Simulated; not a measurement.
TiTe:

```
Te Ti
1.0
     3.84200    0.00000    0.00000
    -1.92100    3.32727    0.00000
     0.00000    0.00000    6.40300
Te Ti
2 2
Direct
  0.66667 0.33333 0.75000
  0.33333 0.66667 0.25000
  0.00000 0.00000 0.50000
  0.00000 0.00000 0.00000
```

Base run:

```yaml
Program: an electronic-structure code
Functional: r2SCAN
Potentials_or_basis: all-electron LAPW, scalar-relativistic
Cutoff: 231 eV (chosen from the basis error)
Basis_error_allowed: 0.002 eV/atom
k_mesh: 8 × 8 × 4
Occupations: fermi-dirac, width 0.05 eV
Spin: no spin polarisation
```

Its results: pressure 7.6 GPa.

Task: The run is repeated on the same cell with these changes: functional from r2SCAN to LDA. What comes out?

Result: Pressure 0.7 GPa.

Time and hardware: of two timed runs behind this (inputs of 4 atoms), the shorter took 18 s of wall time and the longer 20 s, on 2 threads of Arm Neoverse V2. The hosts were shared, and the program was a development build.
